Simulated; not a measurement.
# BaTiO3: Se on an O site

All numbers are calculated (PBE, no spin polarisation, no spin-orbit coupling; PAW set soft_2, 420 eV, k-mesh 2×2×2 shifted by half a step), not measured.

The relaxed host crystal (Kohn–Sham gap 2.39 eV):

```cif
data_structure
_symmetry_space_group_name_H-M 'P 1'
_symmetry_Int_Tables_number 1
_cell_length_a 3.9725
_cell_length_b 4.1054
_cell_length_c 4.1054
_cell_angle_alpha 89.508
_cell_angle_beta 90.000
_cell_angle_gamma 90.000
_cell_volume 66.95
loop_
_atom_site_label
_atom_site_type_symbol
_atom_site_fract_x
_atom_site_fract_y
_atom_site_fract_z
_atom_site_occupancy
Ba1 Ba 0.00000 0.00828 0.00828 1
Ti1 Ti 0.50000 0.52446 0.52446 1
O1 O 0.50000 0.97317 0.48994 1
O2 O 0.50000 0.48994 0.97317 1
O3 O 0.00000 0.48406 0.48406 1
```

Supercell of 30 atoms, rows of the matrix [[1,-1,-1],[-1,-1,-1],[0,1,-2]] times the cell vectors; Se on an O site at (0.500, 0.973, 0.490) in fractions of the cell above. Atoms are relaxed at the host's cell.

Distances from the Se atom (Å), by shell of the perfect crystal:

```csv
shell,perfect crystal,"relaxed, charge 0"
1 Ti,1.85,2.34
1 Ti,2.27,2.36
1 O,2.79,3.02
2 Ba,2.81,2.90
```

| charge | gap of the cell on the mesh (eV) | carriers |
| --- | --- | --- |
| 0 | 1.76 | none in the bands |

On this mesh the host's own supercell has a gap of 2.59 eV.

Formation energy of the neutral defect: 5.50 eV, taking atoms from and to the elements' standard states (no corrections for gases), so it belongs to those chemical potentials alone.

Relaxed cell at charge 0:

```
BaTiO3 Se_O charge 0
1.0
     3.9725    0.0000   -5.8308
    -3.9725    0.0000   -5.8308
     0.0000    8.6713   -2.9154
Ba Ti Se O
6 6 1 17
Direct
  0.3254 0.3384 0.6588
  0.1694 0.1617 0.3296
  0.0055 0.9860 0.0106
  0.8384 0.8254 0.6588
  0.6617 0.6694 0.3296
  0.4860 0.5055 0.0106
  0.8522 0.3522 0.6276
  0.6560 0.1560 0.3327
  0.4728 0.9728 0.0093
  0.3234 0.8234 0.6661
  0.1628 0.6628 0.3259
  0.9829 0.4829 0.9999
  0.6724 0.1724 0.8360
  0.5168 0.0168 0.5015
  0.3308 0.8308 0.1804
  0.1778 0.6778 0.8272
  0.0136 0.5136 0.4943
  0.8356 0.3356 0.1591
  0.7718 0.2718 0.4878
  0.5816 0.0816 0.1854
  0.4086 0.9086 0.8525
  0.2580 0.7580 0.5063
  0.0892 0.5892 0.1750
  0.9329 0.4329 0.8321
  0.5997 0.6040 0.6528
  0.4209 0.4253 0.3354
  0.2421 0.2428 0.0134
  0.1040 0.0997 0.6528
  0.9253 0.9209 0.3354
  0.7428 0.7421 0.0134
```

Caveats: semilocal functionals make gaps too small, which shifts levels too; small supercell, so energies and levels can be off by tenths of an eV; the atoms kept the symmetry of the start, so a distorted state could lie lower.

Time and hardware: 4 of the runs behind this (inputs of 5 to 30 atoms) took 3.6 to 48 s of wall time each, on 8 threads of Arm Neoverse V1. For example: PBE single point (30 atoms), 3.6 s; PBE cell relaxation (5 atoms), 17 s; PBE relaxation (30 atoms), 48 s. Launch command: `dft run input.yaml --threads 8 --pin off --max-ram 16384MiB --backend cpu --events-out ev --progress --plain --runs-dir out`. The times give a sense of scale, and aren't a controlled comparison. The machines were shared with other jobs. The program was a development build.
